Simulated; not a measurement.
## What a change of settings does to a run on LiVO₂

The geometry is COD entry 1529719, unchecked; take it as a test cell.

First run: DFT, PBE, PAW with the program's default frozen-core files, scalar-relativistic.

Command: `dft run input.yaml --threads 1 --pin off --max-ram 6144MiB --backend cpu --events-out ev --progress --plain --runs-dir out` The run took about 66 s on 1 thread of a shared machine.

```yaml
crystal:
  lattice:
    - [1.41865, 0.8190579594, 4.9244666667]
    - [-1.41865, 0.8190579594, 4.9244666667]
    - [0.0, -1.6381159188, 4.9244666667]
  atoms:
    - { symbol: Li, position: [0.0, 0.0, 0.0] }
    - { symbol: V, position: [0.5, 0.5, 0.5], spin: 1.5 }
    - { symbol: O, position: [0.2418, 0.2418, 0.2418] }
    - { symbol: O, position: [0.7582, 0.7582, 0.7582] }
magnetization:
  spin_polarized: true
kpoints:
  mp_grid: { grid: [13, 13, 13] }
scf:
  occupations: { method: fermi_dirac, width: 0.05 }
hamiltonian:
  xc: pbe
  pseudopotentials: { kind: paw }
output:
  forces: true
  stress: true
  efg: { contact_densities: true }
relax:
  f_tol: 0.005
  max_steps: 80
  cell: {}
```

Result: converged; relaxed volume 8.786 Å³/atom; moment 1.56 μB; 77 SCF iterations in all.

Semilocal functionals without U often leave such compounds metallic or with too small a gap, and the real magnetic order may differ.

The input is then changed:

```diff
@@ -12,9 +12,9 @@
   spin_polarized: true
 kpoints:
-  mp_grid: { grid: [13, 13, 13] }
+  mp_grid: { grid: [13, 13, 13], shift: [0.5, 0.5, 0.5] }
 scf:
   occupations: { method: fermi_dirac, width: 0.05 }
 hamiltonian:
-  xc: pbe
+  xc: r2scan
   pseudopotentials: { kind: paw }
 output:
@@ -26,3 +26,4 @@
   max_steps: 80
   cell: {}
+accuracy: medium
```

(1) Predict the outcome of the changed run.

## Answers

(1) It converged; relaxed volume 8.894 Å³/atom; moment 2.00 μB; 65 SCF iterations in all.
